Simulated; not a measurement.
Runs of the program on KNbO3. Symmetry: Pm-3m, No. 221, cubic system. Conventional cell: a = 4.029 Å, b = 4.029 Å, c = 4.029 Å, α = 90.00°, β = 90.00°, γ = 90.00°. Around Nb (site symmetry m-3m) lie 6 O at 2.01 Å. K (site symmetry m-3m) is surrounded by 12 O at 2.85 Å. O (site symmetry 4/mmm) is surrounded by 2 Nb at 2.01 Å. Measurements of this composition are mostly on another form, of space group No. 38.

| task | level | potentials or basis | spin | U | cell | k mesh | cutoff (eV) | smearing | double counting | hubbard projectors | other keys | gap on the mesh (eV) | pressure (GPa) | largest force (eV/Å) |
| --- | --- | --- | --- | --- | --- | --- | --- | --- | --- | --- | --- | --- | --- | --- |
| electron localisation function | RPBE+D3(BJ) | built-in PAW | SOC, no magnetisation | - | atoms moved at random, drawn with an rms of 0.1 Å | 5 × 5 × 5 | 420 | tetrahedron | - | - | hamiltonian.pseudopotentials = kind paw_fr; … | 2.17 | -15.4 | 0.54 |
| atomic charges | r2SCAN0+D3(BJ)-ATM | built-in PAW | off | - | volume scaled by 1.25 | 4 × 4 × 4 | 500 | fixed | - | - | - | 3.07 | -32.8 | - |
| single point | PBE | built-in PAW | off | - | atoms moved at random, drawn with an rms of 0.05 Å | 7 × 7 × 7 | 420 | fermi-dirac 0.05 eV | - | - | - | 1.62 | -0.1 | 0.37 |
| phonons | PBE | SSSP efficiency PAW | off | - | as given | 6 × 6 × 6 | 816 | fixed | - | - | - | (d) | - | - |
| single point | HSE03 | built-in PAW | off | - | as given | 4 × 4 × 4 | 420 | methfessel-paxton 0.15 eV | - | - | crystal.symmetry = detect False | 2.51 | (a) | - |
| Born charges and dielectric tensor | r2SCAN+U | SPMS NC | off | Nb d U = 4.5 eV | as given | 7 × 7 × 7 | 1034 | fixed | amf | ortho-atomic (the default) | - | 1.95 | - | - |
| electrostatic potential | CAM-B3LYP+D4 | built-in PAW | off | - | as given | 4 × 4 × 4 | 420 | methfessel-paxton 0.05 eV | - | - | - | 5.77 | (c) | - |
| ladder of functionals | r2SCAN | PseudoDojo standard (PBE files) | collinear, random start | - | volume scaled by 1.15 | 7 × 7 × 7 | 1143 | cold 0.1 eV | - | - | - | 1.49 | -22.5 | - |
| single point | PBE | built-in PAW | off | - | as given | 7 × 7 × 7 | 420 | fermi-dirac 0.05 eV | - | - | - | (b) | -0.4 | - |

**Question.** Fill in the values left out.

**Answer.** (a) -6.4; (b) 1.58; (c) -8.9; (d) 1.51.

Caveats: odd divisions of the mesh miss points on the zone boundary, where band edges often lie, so the gap on the mesh can be too wide (some runs); the PAW data sets come from PBE, with cores solved anew for the run's functional, which leaves a small shift of forces and pressure (some runs); the thresholds are loose for stress (some runs); the meta-GGA runs on potentials made for a GGA (some runs); the potentials were made for another functional, which shifts forces and pressure (some runs); with tetrahedron occupations forces and stress needn't match the slope of the energy (some runs); some modes are imaginary (some runs).

A k mesh can miss the band edges, and rows without SOC leave out spin-orbit coupling on Nb.

Run times: 9 timed runs behind this took 2 s to 2.7 min of wall time each (median 41 s), on 1 to 2 threads of Arm Neoverse V1 or Intel Xeon at 2.3 GHz. Among them: PBE single point (2 runs, 5 atoms), 2 to 23 s each on one thread; HSE03 single point (5 atoms), 95 s on 2 threads; PBE phonon run, 2.3 min on 2 threads. Launch command of the longest: `dft run input.yaml --threads 2 --pin off --max-ram 5120MiB --backend cpu --events-out ev --progress --plain --runs-dir out`. This isn't a like-for-like benchmark. The hosts were shared, so the times are rough. The program was a development build.
